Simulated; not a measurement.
FeAs2 (Lollingite):

```
CELL_PARAMETERS angstrom
5.30120 0.00000 0.00000
0.00000 5.98580 0.00000
0.00000 0.00000 2.88220
ATOMIC_POSITIONS crystal
As 0.32370 0.86240 0.50000
As 0.67630 0.13760 0.50000
As 0.82370 0.63760 0.00000
As 0.17630 0.36240 0.00000
Fe 0.50000 0.50000 0.50000
Fe 0.00000 0.00000 0.00000
```

Alike in all runs: program unnamed; functional PBE; potentials or basis built-in PAW; cutoff 420 eV (not typed: the program's choice for these potentials); k mesh 4 × 4 × 8; occupations fermi-dirac, width 0.05 eV.

The same cell was started in several ways:

| start | free energy over the lowest (meV/atom) | net moment (μB) | site or absolute moments (μB) | gap |
| --- | --- | --- | --- | --- |
| collinear spin, ferromagnetic start of up to 1.5 μB; fixed moment 3 | 123.8 | 3.00 | As -0.01; Fe +1.50 | - |
| collinear spin, ferromagnetic start of up to 2.25 μB; fixed moment 4.5 | 274.0 | 4.50 | As +0.03; Fe +2.05 | - |
| collinear spin, program default start; fixed moment 0 | 0.0 | 0.00 | - | - |
| collinear spin, ferromagnetic start of up to 0.75 μB; fixed moment 1.5 | 42.8 | 1.50 | As -0.03; Fe +0.85 | - |
| collinear spin, ferromagnetic start of up to 3 μB; fixed moment 6 | 473.9 | 6.00 | As +0.10; Fe +2.49 | - |
| collinear spin, ferromagnetic start of up to 6 μB; fixed moment 12 | 2039.0 | 12.00 | As +0.52; Fe +3.52 | - |
| collinear spin, ferromagnetic start of up to 4.5 μB; fixed moment 9 | 1057.5 | 9.00 | As +0.28; Fe +3.15 | - |
| collinear spin, ferromagnetic start of up to 3.75 μB; fixed moment 7.5 | 734.9 | 7.50 | As +0.18; Fe +2.85 | - |

All polarised runs hold their moment fixed, so the table maps the energy against it. A still lower state may exist.

Caveats: the total moment is fixed, so each spin has its own Fermi level; forces of over 1 eV/Å show positions far from the minimum, so gaps and moduli don't describe the material at rest (some runs).

Timing: 8 timed runs behind this (PBE single point; inputs of 6 atoms) needed 10 to 21 s of wall time each (median 17 s), on 2 threads of Intel Xeon Platinum 8488C (Sapphire Rapids). Launch command: `dft run input.yaml --threads 2 --pin off --max-ram 5632MiB --backend cpu --events-out ev --progress --plain --runs-dir out`. The hosts were shared, and the program was a development build.
